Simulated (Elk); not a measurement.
Wanted: the native input for an Elk 11.2.3 (patched build) run.

* Task: band structure
* Functional: PBEsol
* Potentials or basis: APW+lo
* rgkmax: 8
* k mesh: 9 × 9 × 9
* Occupations: fermi-dirac, width 0.05 eV
* Spin: no spin polarisation
* Band path: G-L-B1
* tasks: [0, 21]
* Muffin-tin radii: Se 2.17, Ta 2.53 bohr
* gmaxvr: 14
* lmaxapw: 10
* lmaxo: 10
* nrmtscf: 1.5
* nempty: 8
* epspot: 1e-06
* epsengy: 1e-05
* maxscl: 120
* tforce: yes

TaSe2:

```
CELL_PARAMETERS angstrom
1.73590 1.00222 6.73927
-1.73590 1.00222 6.73927
0.00000 -2.00445 6.73927
ATOMIC_POSITIONS crystal
Ta 0.99994 0.99994 0.99994
Se 0.58417 0.58417 0.58417
Se 0.74889 0.74889 0.74889
```

Measurements of this composition are mostly on another form, of space group No. 194.

One way to write it, as run:

elk.in

```
tasks
  0
  21

xctype
  22

rgkmax
  8.0

gmaxvr
  14.0

lmaxapw
  10

lmaxo
  10

nrmtscf
  1.5

nempty
  8

epspot
  1e-06

epsengy
  1e-05

maxscl
  120

stype
  3

swidth
  0.001837466

tforce
  .true.

plot1d
  3 80
  0.0 0.0 0.0
  0.5 0.0 0.0
  0.5 0.1814106044 -0.1814106044

sppath
  './'

avec
  3.28038325656 1.89393015619 12.73537055479
  -3.28038325656 1.89393015619 12.73537055479
  0.00000000000 -3.78786031239 12.73537055479

atoms
  2
  'Ta.in'
  1
  0.9999379300 0.9999379300 0.9999379300   0.000 0.000 0.000
  'Se.in'
  2
  0.5841710600 0.5841710600 0.5841710600   0.000 0.000 0.000
  0.7488910100 0.7488910100 0.7488910100   0.000 0.000 0.000

ngridk
  9 9 9
```

Ta.in

```
 'Ta'                                       : spsymb
 'tantalum'                                 : spname
  -73.0000                                  : spzn
   329847.8435                              : spmass
  0.234082E-06    2.5300    44.8877    700    : rminsp, rmt, rmaxsp, nrmt
  21                                        : nstsp
   1   0   1   2.00000  T                   : nsp, lsp, ksp, occsp, spcore
   2   0   1   2.00000  T
   2   1   1   2.00000  T
   2   1   2   4.00000  T
   3   0   1   2.00000  T
   3   1   1   2.00000  T
   3   1   2   4.00000  T
   3   2   2   4.00000  T
   3   2   3   6.00000  T
   4   0   1   2.00000  T
   4   1   1   2.00000  T
   4   1   2   4.00000  T
   4   2   2   4.00000  T
   4   2   3   6.00000  T
   4   3   3   6.00000  F
   4   3   4   8.00000  F
   5   0   1   2.00000  F
   5   1   1   2.00000  F
   5   1   2   4.00000  F
   5   2   2   3.00000  F
   6   0   1   2.00000  F
   1                                        : apword
    0.1500   0  F                           : apwe0, apwdm, apwve
   0                                        : nlx
   7                                        : nlorb
   0   2                                    : lorbl, lorbord
    0.1500   0  F                           : lorbe0, lorbdm, lorbve
    0.1500   1  F
   1   2                                    : lorbl, lorbord
    0.1500   0  F                           : lorbe0, lorbdm, lorbve
    0.1500   1  F
   2   2                                    : lorbl, lorbord
    0.1500   0  F                           : lorbe0, lorbdm, lorbve
    0.1500   1  F
   3   2                                    : lorbl, lorbord
    0.1500   0  F                           : lorbe0, lorbdm, lorbve
    0.1500   1  F
   3   2                                    : lorbl, lorbord
    0.1500   0  F                           : lorbe0, lorbdm, lorbve
   -0.8655   0  T
   0   2                                    : lorbl, lorbord
    0.1500   0  F                           : lorbe0, lorbdm, lorbve
   -2.6690   0  T
   1   2                                    : lorbl, lorbord
    0.1500   0  F                           : lorbe0, lorbdm, lorbve
   -1.3498   0  T
```

Se.in

```
 'Se'                                       : spsymb
 'selenium'                                 : spname
  -34.0000                                  : spzn
   143935.2749                              : spmass
  0.342997E-06    2.1700    37.1314    500    : rminsp, rmt, rmaxsp, nrmt
  12                                        : nstsp
   1   0   1   2.00000  T                   : nsp, lsp, ksp, occsp, spcore
   2   0   1   2.00000  T
   2   1   1   2.00000  T
   2   1   2   4.00000  T
   3   0   1   2.00000  T
   3   1   1   2.00000  T
   3   1   2   4.00000  T
   3   2   2   4.00000  F
   3   2   3   6.00000  F
   4   0   1   2.00000  F
   4   1   1   2.00000  F
   4   1   2   2.00000  F
   1                                        : apword
    0.1500   0  F                           : apwe0, apwdm, apwve
   0                                        : nlx
   5                                        : nlorb
   0   2                                    : lorbl, lorbord
    0.1500   0  F                           : lorbe0, lorbdm, lorbve
    0.1500   1  F
   1   2                                    : lorbl, lorbord
    0.1500   0  F                           : lorbe0, lorbdm, lorbve
    0.1500   1  F
   2   2                                    : lorbl, lorbord
    0.1500   0  F                           : lorbe0, lorbdm, lorbve
    0.1500   1  F
   2   2                                    : lorbl, lorbord
    0.1500   0  F                           : lorbe0, lorbdm, lorbve
   -1.9444   0  T
   0   2                                    : lorbl, lorbord
    0.1500   0  F                           : lorbe0, lorbdm, lorbve
   -0.6402   0  T
```

Potentials or basis: APW+lo.

Command:

```console
$ OMP_NUM_THREADS=4 elk
```

Results of the run:

| Quantity | Value |
| --- | --- |
| Largest force | 0.122 eV/Å |
| Band gap along the path | none (metal or under the smearing width) |
| Density of states at the Fermi level | 2.69 states/eV per cell |

Caveat: spin-orbit coupling is left out, which moves the levels of the heavy elements; forces at this basis size can be off by some per cent; some core charge leaks from the spheres.

It took 3.3 min on 4 threads of Arm Neoverse V2, on a shared host, peak memory 0.47 GiB.
